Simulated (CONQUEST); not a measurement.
SnAs:

```xyz
4
Lattice="4.0171 0.0000 0.0000 0.0000 4.0171 0.0000 0.0000 0.0000 5.6810" Properties=species:S:1:pos:R:3 pbc="T T T"
Sn    0.0127    0.0201    0.0349
Sn    2.0213    2.0287    2.8754
As    1.9807    2.0323    0.0074
As    3.9892    0.0238    2.8479
```

The cell isn't the ideal one: atoms moved at random, drawn with an rms of 0.05 Å.

Base run:

```yaml
Program: CONQUEST 1.3
Functional: PBE
Potentials_or_basis: PseudoDojo NC PBE, DZP, grid cutoff 120 Ha
k_mesh: 7 × 7 × 5
Occupations: fermi-dirac, width 0.05 eV
Spin: no spin polarisation
```

Its results: band gap on the k mesh none (metal or under the smearing width); pressure 5.8 GPa; largest force 0.112 eV/Å.

**Question.** The run is repeated on the same cell with these changes: potentials or basis from PseudoDojo NC PBE, DZP, grid cutoff 120 Ha to PseudoDojo NC PBE, DZ, grid cutoff 120 Ha. What comes out?

**Answer.** Band gap on the k mesh none (metal or under the smearing width); pressure 8.0 GPa; largest force 0.116 eV/Å.

Caveats: the box holds several primitive cells, so bands are folded and the points are those of the box's own zone; the basis of atomic orbitals isn't converged, which shifts pressures, moduli and gaps; the atomic basis is small (some runs).

Of two timed runs behind this (PBE single point), the shorter took 28 s of wall time and the longer 49 s, on one thread of Intel Xeon Platinum 8488C (Sapphire Rapids). Launch command: `OMP_NUM_THREADS=1 Conquest`. The hosts were shared with other jobs.
